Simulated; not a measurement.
**Sc₃CoC₄ (Immm): electronic heat capacity and spin susceptibility from the density of states**

All numbers below come from DFT PBEsol, scalar-relativistic, plane waves, PAW.

Cutoff 420 eV; k points 14×14×14 on the computed 8-atom cell (Γ-centred); Gaussian smearing, width 0.10 eV; no spin polarisation.

Relaxed cell: Immm, a = 3.401 Å, b = 4.288 Å, c = 11.826 Å, α = 90.00°, β = 90.00°, γ = 90.00°, 8 atoms in the primitive cell.

The density of states at the Fermi level is 3.308 states/eV in the cell of 8 atoms (1 formula unit; both spins, tetrahedra on a 21×21×21 mesh).

What Sommerfeld coefficient and Pauli susceptibility does this give?

Per formula unit N(E_F) = 3.308 states/eV. γ = (π²/3) k_B² N(E_F) N_A = 2.357 mJ/(mol K²) per state/eV, so γ = 7.8 mJ/(mol K²), a mole of formula units. χ_P = μ_B² N(E_F) N_A = 3.23×10⁻⁵ emu/mol per state/eV gives 10.7×10⁻⁵ emu/mol. This is the bare band result: a measured γ of the same phase is as a rule larger by a factor 1 + λ from phonons and spin fluctuations, the spin part of χ is larger by the Stoner factor, and a measured χ also holds orbital and core terms. N(E_F) at one energy is sensitive to the mesh where the density of states has sharp peaks.

Spin polarisation was left out, and a magnetic state may lie lower.

A ferromagnetic start lost its moments in a first run, so spin was left out; other magnetic orders weren't tried.

Cost: 1 run of about 11 core-minutes, on Intel Xeon Platinum 8259CL (Skylake/Cascade Lake) (shared hosts).